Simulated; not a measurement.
Sensitivity of the gradients in K₃LuSi₂O₇ to the input

Cell: a structure deposited in the COD, its atoms then relaxed with PBE in this cell.

Space group P6_3/mmc (No. 194); a = 5.7116, c = 13.8883 Å, γ = 120.00°.

| site | Wyckoff | site symmetry | x | y | z |
| --- | --- | --- | --- | --- | --- |
| K1 | 2b | -6m2 | 0.0000 | 0.0000 | 0.2500 |
| K3 | 4f | 3m. | 0.3333 | 0.6667 | 0.0926 |
| Lu | 2a | -3m. | 0.0000 | 0.0000 | 0.0000 |
| Si | 4f | 3m. | 0.6667 | 0.3333 | 0.1313 |
| O13 | 12k | .m. | 0.3539 | 0.1769 | 0.0955 |
| O25 | 2d | -6m2 | 0.6667 | 0.3333 | 0.2500 |

One atom of each set is listed.

Reference run. All values are calculated (DFT, PBE, plane waves and PAW, scalar-relativistic, 420 eV cutoff, Γ-centred 4×4×2 k-points, Fermi–Dirac smearing 0.02 eV), not measured.

(1) The input is changed as follows: `basis.ecutwfc`: not typed → 300 eV. What happens to V_zz (10²¹ V/m²) and η?

## Answers

(1) 

```
site  V_zz reference  η reference  V_zz changed  η changed
  K1           -3.95         0.00         -3.89       0.00
  K3            4.17         0.00          4.12       0.00
  Lu           -3.28         0.00         -3.17       0.00
  Si            2.49         0.00          2.51       0.00
 O13            4.65         0.05          4.43       0.05
 O25            8.88         0.00          8.42       0.00
```

The largest change of V_zz is on O25, from 8.88 to 8.42. In per cent, |V_zz| changes by -2 to -1 on K, -3 on Lu, +1 on Si, -5 on O (all sites that start above 0.5). New warnings: cutoff below recommended. In the changed run the cutoff of 300 eV lies below the one recommended for these PAW files, so its values aren't converged ones.

On the reference run: At this cell the principal stresses reach 5 GPa in size with PBE, which can matter for small gradients. Without spin–orbit coupling the gradients at and beside Lu can be off by some per cent, at some sites by more.

Timing: of two timed runs behind this (inputs of 26 atoms), the shorter needed 30 s of wall time and the longer 2.5 min, on one thread of Arm Neoverse V1. Launch command: `dft run input.yaml --threads 1 --pin off --max-ram 3072MiB --backend cpu --events-out ev --progress --plain --runs-dir out`. The hosts were shared, and the program was a development build.
